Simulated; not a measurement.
Runs of the program on Mg3Fe. It takes space group Pmm2 (No. 25, orthorhombic). The conventional cell has a = 2.933 Å, b = 4.670 Å, c = 5.149 Å, α = 90.00°, β = 90.00°, γ = 90.00°. Fe (site symmetry mm2) has 10 Mg at 2.80 to 2.98 Å and 2 Fe at 2.93 Å as nearest neighbours. Mg (site symmetry mm2) has 10 Mg at 2.80 to 3.13 Å and 2 Fe at 2.80 Å as nearest neighbours. Around Mg (site symmetry mm2) lie 8 Mg at 2.80 to 3.13 Å and 4 Fe at 2.88 Å. Mg (site symmetry mm2) is surrounded by 8 Mg at 2.93 Å and 4 Fe at 2.94 to 2.98 Å. The cell comes from a database or a generator and needn't be the stable form of this composition.

```csv
task,level,U,cell,k mesh,smearing,hubbard projectors,double counting,gap on the mesh (eV),pressure (GPa),moment (μB),relaxed volume (Å³/atom),largest force (eV/Å)
single point,PBE,-,as given,9 × 6 × 5,gaussian 0.1 eV,-,-,none,3.1,2.32,-,0.16
relaxation of cell and atoms,PBE+U,Fe d U = 8 eV,relaxed,7 × 5 × 4,fermi-dirac 0.05 eV,ortho-atomic (the default),fll (the default),none,0.0,3.07,20.67,-
single point,PBE,-,as given,9 × 6 × 5,fermi-dirac 0.05 eV,-,-,none,3.1,(b),-,0.16
relaxation of cell and atoms,PBE+U,Fe d U = 5 eV,relaxed,7 × 5 × 4,fermi-dirac 0.05 eV,ortho-atomic (the default),fll (the default),none,0.0,3.01,20.35,-
single point,PBE,-,as given,9 × 6 × 5,gaussian 0.05 eV,-,-,none,3.1,2.33,-,0.16
relaxation of cell and atoms,PBE+U,Fe d U = 6 eV,relaxed,7 × 5 × 4,fermi-dirac 0.05 eV,ortho-atomic (the default),fll (the default),none,0.0,3.04,20.47,-
relaxation of cell and atoms,PBE+U,Fe d U = 2 eV,relaxed,7 × 5 × 4,fermi-dirac 0.05 eV,ortho-atomic (the default),fll (the default),none,0.0,2.81,19.59,0.01
relaxation of cell and atoms,PBE+U,Fe d U = 3 eV,relaxed,7 × 5 × 4,fermi-dirac 0.05 eV,ortho-atomic (the default),fll (the default),none,0.0,(d),(a),0.01
relaxation of cell and atoms,PBE+U,Fe d U = 4 eV,relaxed,7 × 5 × 4,fermi-dirac 0.05 eV,ortho-atomic (the default),fll (the default),none,0.0,(c),20.15,-
relaxation of cell and atoms,PBE,-,relaxed,7 × 5 × 4,fermi-dirac 0.05 eV,-,-,none,0.0,2.44,18.65,-
```

Alike in all rows: potentials or basis built-in PAW; spin collinear, ferromagnetic start; cutoff (eV) 420.

Q: Fill in the values left out.

A: (a) 19.92; (b) 2.31; (c) 2.99; (d) 2.91.

Caveats: the plane-wave basis is chosen anew once the cell has moved, so the energies of steps on either side of that aren't comparable (some runs); the magnetic or orbital state may not be the lowest (some runs); the U is typed as a test and isn't derived for this compound (some runs); the volume moved by over 15 % (some runs).

A k mesh can miss the band edges.

A gap of «none» marks a metal or a gap under the smearing width.

Not every run made on this cell is shown here.

Wall times with 4 atoms in the input: PBE single point (3 runs), 16 to 28 s each; PBE cell relaxation, 56 s; PBE+U cell relaxation (6 runs), 1.8 to 6.6 min each. They ran on 2 threads of various Arm Neoverse and Intel Xeon processors. Launch command of the longest: `dft run input.yaml --threads 2 --pin off --max-ram 5632MiB --backend cpu --events-out ev --progress --plain --runs-dir out`. Each time covers all that its run computed. The hosts were shared, and the program was a development build.
